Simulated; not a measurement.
LiHPd: how the plane-wave cutoff moves the results

These are results of DFT PBE, scalar-relativistic, plane waves, PAW, not measurements.

```
Li H Pd
1.0
     2.79846    0.00126   -0.02408
     0.00126    2.75975   -0.01033
    -0.03383   -0.01451    3.90875
Li H Pd
1 1 1
Cartesian
  1.3402 1.4152 2.0206
  1.4536 1.3295 -0.0776
  0.0727 0.0704 0.1922
```

* Γ-centred k-mesh: 10×10×8
* occupation rule: Gaussian smearing, 0.1 eV
* spin treatment: unpolarised
* valence charge of the PAW sets: Li 3, H 1, Pd 18

The atoms stay fixed while the plane-wave cutoff is varied. ΔE is the energy extrapolated to zero smearing, less that of the reference run (600 eV). The cell was strained and its atoms displaced at random, so that forces don't vanish. Pressure is positive in compression and holds a correction for the finite cutoff (Pulay stress).

```csv
cutoff (eV),ΔE (meV/atom),P (GPa),largest change of a force component (eV/Å),plane waves at Γ
200,4099,3.85,0.115,205
250,630,3.27,0.049,265
300,76.9,2.67,0.021,359
350,7.49,2.74,0.003,457
420,1.78,2.71,0.001,593
600,0.00,2.68,0.000,1021
```

Run times: 6 timed runs behind this (PBE single point; inputs of 3 atoms) took 4.2 to 12 s of wall time each (median 6 s), on 2 threads (processor not recorded). The program was a development build.
